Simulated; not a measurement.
The system is Ca3PbO.

```
CELL_PARAMETERS angstrom
4.84700 0.00000 0.00000
0.00000 4.84700 0.00000
0.00000 0.00000 4.84700
ATOMIC_POSITIONS crystal
Pb 0.00000 0.00000 0.00000
Ca 0.50000 0.50000 0.00000
Ca 0.50000 0.00000 0.50000
Ca 0.00000 0.50000 0.50000
O 0.50000 0.50000 0.50000
```

* Program: an electronic-structure code
* Task: relaxation of cell and atoms
* Functional: PBEsol
* Potentials or basis: built-in PAW
* Cutoff: 420 eV (not typed: the program's choice for these potentials)
* k mesh: 6 × 6 × 6
* Occupations: fermi-dirac, width 0.05 eV
* Spin: no spin polarisation

At the start: volume 22.77 Å³/atom.

Q: How do energy, volume and symmetry change on relaxing?

A: It ends after 6 steps and the volume is 22.10 Å³/atom (-2.9 %); space group Pm-3m (No. 221, to 0.05 Å).

The path:
| step | energy change (eV) | largest force (eV/Å) | volume (Å³) |
| --- | --- | --- | --- |
| 1 | 0.0000 | 0.0000 | 113.87 |
| 2 | -0.0181 | 0.0000 | 109.48 |
| 3 | -0.0193 | 0.0000 | 110.63 |
| 4 | -0.0172 | 0.0000 | 110.63 |
| 5 | -0.0173 | 0.0000 | 110.51 |
| 6 | -0.0172 | 0.0000 | 110.51 |

Final structure:
```cif
data_structure
_symmetry_space_group_name_H-M 'P 1'
_symmetry_Int_Tables_number 1
_cell_length_a 4.7989
_cell_length_b 4.7989
_cell_length_c 4.7989
_cell_angle_alpha 90.000
_cell_angle_beta 90.000
_cell_angle_gamma 90.000
_cell_volume 110.51
loop_
_atom_site_label
_atom_site_type_symbol
_atom_site_fract_x
_atom_site_fract_y
_atom_site_fract_z
_atom_site_occupancy
Pb1 Pb 0.00000 0.00000 0.00000 1
Ca1 Ca 0.50000 0.50000 0.00000 1
Ca2 Ca 0.50000 0.00000 0.50000 1
Ca3 Ca 0.00000 0.50000 0.50000 1
O1 O 0.50000 0.50000 0.50000 1
```

Caveat: the plane-wave basis is chosen anew once the cell has moved, so the energies of steps on either side of that aren't comparable; the PAW data sets come from PBE, with cores solved anew for the run's functional, which leaves a small shift of forces and pressure.

A run of the PBEsol cell relaxation behind this (5 atoms in its input) took 18 s on one thread of Intel Xeon at 2.3 GHz, with a peak memory of 0.44 GiB. The command was `dft run input.yaml --threads 1 --pin off --max-ram 3584MiB --backend cpu --events-out ev --progress --plain --runs-dir out`. The host was shared with other jobs. The program was a development build.
